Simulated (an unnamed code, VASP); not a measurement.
# GaSb in two plane-wave programs

Aim: how closely do two programs agree when they are given the same cell, functional and k mesh? Of the first pair: The structure shown is the end of the unnamed-code relaxation below.

Main program and level: unnamed code; plane waves, with VASP 6.6.1 beside it; r2SCAN.

**1. Set-up**

It takes space group R3m (No. 160, trigonal). The conventional cell has a = 4.207 Å, b = 4.207 Å, c = 10.769 Å, α = 90.00°, β = 90.00°, γ = 120.00°. Nearest to Ga lie 4 Sb at 2.61 to 2.65 Å. Nearest to Sb lie 4 Ga at 2.61 to 2.65 Å. Farther neighbours are not listed.

Coordinates:

```cif
data_structure
_symmetry_space_group_name_H-M 'P 1'
_symmetry_Int_Tables_number 1
_cell_length_a 4.3343
_cell_length_b 4.3343
_cell_length_c 4.3343
_cell_angle_alpha 58.069
_cell_angle_beta 58.069
_cell_angle_gamma 58.069
_cell_volume 55.03
loop_
_atom_site_label
_atom_site_type_symbol
_atom_site_fract_x
_atom_site_fract_y
_atom_site_fract_z
_atom_site_occupancy
Ga1 Ga 0.99788 0.99788 0.99788 1
Sb2 Sb 0.75212 0.75212 0.75212 1
```

**2. The unnamed code: relaxation, r2SCAN**

The unnamed code runs on its PAW soft_1 files.

This run makes the geometry at which the two programs are then compared.

File input.yaml:

```yaml
crystal:
  lattice:
    - [0.0794487589, 3.0544294705, 3.0544294705]
    - [3.0544294705, 0.0794487589, 3.0544294705]
    - [3.0544294705, 3.0544294705, 0.0794487589]
  atoms:
    - { symbol: Ga, position: [-0.0013705657, -0.0013705657, -0.0013705657] }
    - { symbol: Sb, position: [0.7513705657, 0.7513705657, 0.7513705657] }
  conventional_axes: [[-1, 1, 0], [0, -1, 1], [1, 1, 1]]
kpoints:
  mp_grid: { grid: [12, 12, 12], shift: [0.5, 0.5, 0.5] }
hamiltonian:
  xc: r2scan
  pseudopotentials: { kind: paw, paw: { folder: soft_1 } }
scf:
  occupations: { method: gaussian, width: 0.02 }
output:
  forces: true
  stress: true
  eigenvalues: true
relax:
  adjacent_minimum: "off"
  f_tol: 0.001
  max_steps: 60
  cell: { stress_tol: 0.01, fix: [a, b, angles] }
```

Launch:

```console
> dft run input.yaml --threads 4 --pin off --max-ram 10240MiB --backend cpu --events-out ev --progress --plain --runs-dir out
```

Numbers of over 12 decimals in the logs are rounded to 6 here.

Output:

```text
Engine: dft, x86_64-unknown-linux-gnu
Pseudopotentials: kind: paw
Pseudopotential: Ga, paw, valence charge 13, recommended cutoff 500 eV (meta_gga), soft_1/Ga.paw
Pseudopotential: Sb, paw, valence charge 15, recommended cutoff 500 eV (meta_gga), soft_1/Sb.paw
Functional definition: r2SCAN
  parameter k0 = 0.174
  parameter k1 = 0.065
  parameter a1 = 4.9479
  exchange = r2scan_x(k0 = k0, k1 = k1, a1 = a1)
  correlation = r2scan_c
Crystal: 2 atoms, lattice volume = 54.770 Å³
Basis set: ecut = 500 eV, 1393 PW (Γ), exchange–correlation on 128×128×128 points (64 copies of the dense FFT grid, shifted against one another)
Bands: 18, of which v1, the nominal top of the filled ones, is band 14 counted from 1 (13 counted from 0)
Symmetry: 6 space group operations
Space group: R3m (ITA 160), of the structure as read, at distance tolerance 3.8e-5 Å
k-points: 182 of 1728 (time reversal used)
Non-local potential: Ga, projectors of the file, l = 0: 2, l = 1: 2, l = 2: 3, l = 3: 1
Non-local potential: Sb, projectors of the file, l = 0: 2, l = 1: 2, l = 2: 2, l = 3: 1
PAW form: soft (Blöchl's): semilocal exchange-correlation on the pseudo side does not see the compensation charge
PAW frozen core: Ga, regenerated for the run's functional (the file was generated under x = pbe(κ = 0.804, μ = 0.219515), c = pbe(β = 0.066725))
PAW frozen core: Sb, regenerated for the run's functional (the file was generated under x = pbe(κ = 0.804, μ = 0.219515), c = pbe(β = 0.066725))
PAW one-centre angular grid: Ga, 590 points (default); XC on 160 Gauss nodes
PAW one-centre angular grid: Sb, 590 points (default); XC on 160 Gauss nodes
Initial density: superposition of atomic densities (chi_scale 0.1, normalization cell, long waves kept (reshape's long-wave potential 0.00 eV rms))
Initial wavefunctions: pseudopotential atomic-orbital guess
Functional: x = r2scan, c = r2scan; τ floored in thin density (d = 2e-4 eV/Å³)
iter 1 solved again at ethr=1.77e-3 eV; its pass at ethr=3.10e-3 eV (dr2=4.95e-1 eV) is discarded
SCF iter   1: F=—  HF=-10289.846268 eV  |F-HF|=—  |Δ(HF+E_count)|=         —  Δρ=3.76e-2  dr2=4.94e-1  dr2_τ=5.79e-3  ethr=1.77e-3  ⟨swp⟩=1.0  Hψ=22709  notcnv=0
preconditioner: auto → none  [insulator: Δε(μ)=0.672 eV  Ē_g=15.786 eV  σ=0.020 eV  W_gap=1.00  n_scr=14 (ndim 8)  ℏωp=21.3 eV  f_vac=0.003  D(μ)=0.00/eV (n_scr^D=0)  ε∞_Penn≈2.8]
SCF iter   2: F=—  HF=-10289.875484 eV  |F-HF|=—  |Δ(HF+E_count)|=   2.92e-2  Δρ=1.74e-2  dr2=8.71e-2  dr2_τ=9.18e-4  ethr=1.76e-3  ⟨swp⟩=2.6  Hψ=5022  notcnv=0
SCF iter   3: F=—  HF=-10289.905500 eV  |F-HF|=—  |Δ(HF+E_count)|=   3.00e-2  Δρ=7.43e-3  dr2=2.21e-2  dr2_τ=1.54e-4  ethr=3.11e-4  ⟨swp⟩=2.6  Hψ=5936  notcnv=0
SCF iter   4: F=—  HF=-10289.895930 eV  |F-HF|=—  |Δ(HF+E_count)|=   9.57e-3  Δρ=7.95e-4  dr2=1.62e-4  dr2_τ=6.69e-6  ethr=7.91e-5  ⟨swp⟩=3.0  Hψ=6675  notcnv=0
SCF iter   5: F=—  HF=-10289.895993 eV  |F-HF|=—  |Δ(HF+E_count)|=   6.29e-5  Δρ=3.67e-4  dr2=2.53e-5  dr2_τ=5.85e-7  ethr=5.78e-7  ⟨swp⟩=2.2  Hψ=5838  notcnv=0
SCF iter   6: F=—  HF=-10289.896005 eV  |F-HF|=—  |Δ(HF+E_count)|=   1.17e-5  Δρ=4.15e-5  dr2=6.07e-7  dr2_τ=1.55e-8  ethr=9.05e-8  ⟨swp⟩=2.0  Hψ=5794  notcnv=0
SCF iter   7: F=-10289.896005 eV  HF=-10289.896005 eV  |F-HF|=2.21e-8  |Δ(HF+E_count)|=   1.52e-7  Δρ=1.01e-5  dr2=2.83e-8  dr2_τ=7.53e-10  ethr=3.57e-10  ⟨swp⟩=7.0  Hψ=17066  notcnv=0
SCF 1 converged in 7 iterations: F = -10289.896005 eV  dr2 = 2.83e-8
  greatest PAW one-centre occupation: 0.994 electrons in one spin orbital (limit 2), on the Sb atom at site 1 (counted from 0), in its partial waves of l = 2
relax step   1: F+E_penalty+E_count = -10289.89600497 eV  Δ(F+E_penalty+E_count) = +0.000e0 eV  max|allowed force component| = 5.961e-2 eV/Å  Δτ_max = 0.0000 Å  P = +3.167 GPa  Ω = 54.770 Å³  fix = [a, b, alpha, beta, gamma]  reactions: a +4.579, b +4.579 GPa  (7 SCF iters, dr2 threshold 1.00e-7 eV, accepted)
[...]
relax step   2: F+E_penalty+E_count = -10289.89652959 eV  Δ(F+E_penalty+E_count) = -5.246e-4 eV  max|allowed force component| = 4.591e-2 eV/Å  Δτ_max = 0.0136 Å  P = +2.630 GPa  Ω = 55.167 Å³  energy of the carried Pulay correction = -8.517e-5 eV  fix = [a, b, alpha, beta, gamma]  reactions: a +4.009, b +4.009 GPa  (5 SCF iters, dr2 threshold 2.00e-7 eV, accepted)
[...]
relax step   3: F+E_penalty+E_count = -10289.89705917 eV  Δ(F+E_penalty+E_count) = -5.296e-4 eV  max|allowed force component| = 2.470e-4 eV/Å  Δτ_max = 0.0057 Å  P = +2.827 GPa  Ω = 55.023 Å³  energy of the carried Pulay correction = -5.451e-5 eV  fix = [a, b, alpha, beta, gamma]  reactions: a +4.234, b +4.234 GPa  (5 SCF iters, dr2 threshold 1.32e-7 eV, accepted)
[...]
relax step   4: F+E_penalty+E_count = -10289.89705817 eV  Δ(F+E_penalty+E_count) = +9.962e-7 eV  max|allowed force component| = 6.847e-6 eV/Å  Δτ_max = 0.0001 Å  P = +2.820 GPa  Ω = 55.029 Å³  energy of the carried Pulay correction = -5.573e-5 eV  fix = [a, b, alpha, beta, gamma]  reactions: a +4.230, b +4.230 GPa  (4 SCF iters, dr2 threshold 3.25e-10 eV, accepted)
[...]
relax step   5: F+E_penalty+E_count = -10289.89711641 eV  Δ(F+E_penalty+E_count) = -5.824e-5 eV  max|allowed force component| = 5.481e-7 eV/Å  Δτ_max = 0.0000 Å  P = +2.821 GPa  Ω = 55.029 Å³  fix = [a, b, alpha, beta, gamma]  reactions: a +4.231, b +4.231 GPa  stress off target by 7.62e-4 GPa on what of the cell is left free  SCF on the basis re-selected at this cell (its energy is not comparable with the rows above)  (6 SCF iters)
basis re-selected at this cell: Δ(F+E_penalty+E_count) = -5.824e-5 eV, ΔP = +0.001 GPa vs the last step (what re-selecting the basis moved, of the pressure what is left beyond the Pulay correction that the steps carried, after the strain that the cell walked since its last selection, with what the two solves' SCF thresholds leave and, on support functions, any second-order correction that the steps lacked; it is no m [...]
SCF converged after 6 iterations
Free energy (F): -10289.897116 eV
Harris-Foulkes:  -10289.897116 eV  (|F-HF|=7.28e-12)
Internal energy: -10289.897116 eV  (E = F + TS)
E sigma→0 (E₀):  -10289.897116 eV
Fermi energy:    8.634941 eV
--- Per-component energies (eV) ---
  E_band       = -263.877988
  E_kinetic    = 274.778670
  E_local      = -3328.110848  (includes V_loc(G=0)·N_el)
  E_nonlocal   = 299.816548
  E_hartree    = 1713.522166
  E_xc         = -147.703626
  E_vxc        = -152.296838  (∫ρ·V_xc dr)
  E_paw        = -6574.681286  (= ΣΔE_a)
  E_vpaw       = -793.760813  (= ΣTr[D̂ρ^β])
  E_aug_tail   = 0.000077  (compensation charges beyond the density's cutoff)
  E_vtau       = 8.650878  (kinetic-family band-sum trace: ∫τ·v_τ [+ j·A + Jᵃ·Aᵃ] dr)
  E_ewald      = -2527.371809
  E_core_change = -0.147008  (= ΣΔE_core)
  E_smearing   = -0.000000  (= −TS)
  E_closure    = 0.000000  (closes the sum)
  Σ components = -10289.897116   (vs F -10289.897116, Δ=0.00e0)
--- Forces (eV/Å), atoms counted from 1 ---
  atom   1  Ga     0.00000052     0.00000052     0.00000052
  atom   2  Sb    -0.00000058    -0.00000058    -0.00000058
  max |Σ_I F_I| component: 6.54e-8 eV/Å
--- Stress (GPa, compression-positive) ---
        2.820611      -1.409924      -1.409924
       -1.409924       2.820611      -1.409924
       -1.409924      -1.409924       2.820611
  P = ⅓ Tr σ = 2.8206 GPa (28.206 kbar)
--- Band table (eV; the first three rows and the last of 182) ---
  k-point 0: bands = [... 10 lower, -4.0317, 7.4300, 8.2758, 8.2758, 9.2435, 11.0499, 11.3295, 11.3295]
  k-point 1: bands = [... 10 lower, -3.9261, 6.6110, 7.6226, 8.1927, 9.7668, 11.3922, 11.4362, 11.8095]
  k-point 2: bands = [... 10 lower, -3.6636, 5.2499, 7.1163, 7.8837, 9.7233, 11.7918, 11.8939, 12.9265]
  k-point 181: bands = [... 10 lower, -2.3352, 1.3595, 6.4614, 7.0071, 10.0132, 12.2718, 12.6358, 15.6547]
--- Relaxed structure (4 steps of the walk, 4 accepted, 1 SCFs on fresh bases) ---
  F+E_penalty+E_count = -10289.89711641 eV   max|allowed force component| = 5.481e-7 eV/Å   (the final SCF, on the basis selected at the relaxed cell)
  cell:  # Å, volume = 55.0290 Å³
    - [0.089217, 3.064198, 3.064198]
    - [3.064198, 0.089217, 3.064198]
    - [3.064198, 3.064198, 0.089217]
  atoms:
    - { symbol: Ga, position: [-0.00211837, -0.00211837, -0.00211837] }
    - { symbol: Sb, position: [0.752118, 0.752118, 0.752118] }
```

Run time: 17 s. Hardware: 4 threads of AMD EPYC 9B45 (Zen 5), shared host; peak memory 0.74 GiB.

The column dr2 measures how far the density is from self-consistency, as an energy; F and HF (Harris–Foulkes) agree once it is small.

(Continued in part 2 of 5.)

[Lines on the potential files, build, host, timing and source positions are cut from VASP's logs without a mark.]

[Logs are printed without paths, hosts, clocks, repeated set-up lines and the standing remarks that a program may print on its own settings, such as how far it seeks lower states.]

[Hosts, paths, dates, database ids (printed as entryN), source tags and the programs' standing remarks are cut or masked in the printed files.]

[VASP runs that did not converge can be left out without a line of their own.]
